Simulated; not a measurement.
Crystal: Se.

```xyz
3
Lattice="4.3662 0.0000 0.0000 -2.1831 3.7812 0.0000 0.0000 0.0000 4.9536" Properties=species:S:1:pos:R:3 pbc="T T T"
Se    1.6910    2.9289    0.0000
Se   -0.4921    0.8523    3.3024
Se    0.9841    0.0000    1.6512
```

| Item | Value |
| --- | --- |
| Program | unnamed code |
| Task | relaxation of cell and atoms |
| Functional | RPBE |
| Dispersion | D3(BJ) |
| Potentials or basis | built-in PAW |
| Cutoff | 420 eV (not typed: the program's choice for these potentials) |
| k mesh | 7 × 7 × 6 |
| Occupations | fermi-dirac, width 0.05 eV |
| Spin | no spin polarisation |

At the start: volume 27.26 Å³/atom.

Task: How do energy, volume and symmetry change on relaxing?

Result: It ends after 10 steps and the volume is 18.82 Å³/atom (-31.0 %); space group P3_121 (No. 152, to 0.05 Å).

The path:
| step | energy change (eV) | largest force (eV/Å) | volume (Å³) |
| --- | --- | --- | --- |
| 1 | 0.0000 | 0.4600 | 81.78 |
| 2 | -0.3975 | 0.5458 | 71.55 |
| 3 | -0.7677 | 0.0311 | 63.98 |
| 4 | -0.8504 | 0.5354 | 56.52 |
| 5 | -0.9825 | 0.1321 | 56.35 |
| 6 | -1.0340 | 0.0728 | 56.44 |
| 7 | -1.0352 | 0.0217 | 56.32 |
| 8 | -1.0355 | 0.0066 | 56.42 |
| 9 | -1.0355 | 0.0011 | 56.46 |
| 10 | -1.0344 | 0.0009 | 56.46 |

Final structure:
```
Se
1.0
     3.54203    0.00000    0.00000
    -1.77102    3.06749    0.00000
     0.00000    0.00000    5.19648
Se
3
Direct
  0.70500 0.70500 0.00000
  0.00000 0.29500 0.66667
  0.29500 0.00000 0.33333
```

Caveat: the volume moved by over 15 %; the plane-wave basis is chosen anew once the cell has moved, so the energies of steps on either side of that aren't comparable; the volume moved by -31 % from the deposited cell, more than functionals usually miss; the PAW data sets come from PBE, with cores solved anew for the run's functional, which leaves a small shift of forces and pressure.

Timing: the RPBE+D3(BJ) cell relaxation behind this (3 atoms in its input) took 98 s of wall time on 2 threads of Intel Xeon at 2.5 GHz (Skylake/Cascade Lake), with a peak memory of 0.4 GiB. Command: `dft run input.yaml --threads 2 --pin off --max-ram 5632MiB --backend cpu --events-out ev --progress --plain --runs-dir out`. The host was shared with other jobs. The program was a development build.
